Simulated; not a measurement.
# Cr: the effect of Hubbard term

The system is Cr.

```
CELL_PARAMETERS angstrom
-1.48445 1.48445 1.48445
1.48445 -1.48445 1.48445
1.48445 1.48445 -1.48445
ATOMIC_POSITIONS crystal
Cr 0.00000 0.00000 0.00000
```

Alike in all runs:

| Quantity | Value |
| --- | --- |
| Program | unnamed code |
| Task | density of states |
| Functional | PBEsol |
| Potentials or basis | all-electron LAPW, scalar-relativistic |
| Cutoff | 281 eV (chosen from the basis error) |
| Basis error allowed | 0.001 eV/atom |
| k mesh | 12 × 12 × 12 |
| Occupations | fermi-dirac, width 0.05 eV |
| Spin | collinear spin, ferromagnetic start |
| Starting moments | [3.0] μB |

```tsv
Hubbard term	pressure (GPa)	moment (μB)
Cr d U = 4 eV	?	?
Cr d U = 6 eV	86.0	4.75
Cr d U = 8 eV	92.6	4.86
```

**Question.** What does the run with Hubbard term Cr d U = 4 eV give?

**Answer.** Pressure 70.3 GPa; moment 4.45 μB.

Caveats: the magnetic state may not be the lowest; the pressure on the cell as given is tens of GPa; U is the effective U less J, on atomic orbitals that reach past the spheres; the U is typed as a test and isn't derived for this compound.

Cost: 3 timed runs behind this needed 6.8 to 16 s of wall time each, on 2 threads of Arm Neoverse V2. Launch command: `dft run input.yaml --threads 2 --pin off --max-ram 6144MiB --backend cpu --events-out ev --progress --plain --runs-dir out`. The hosts were shared with other jobs. The program was a development build.
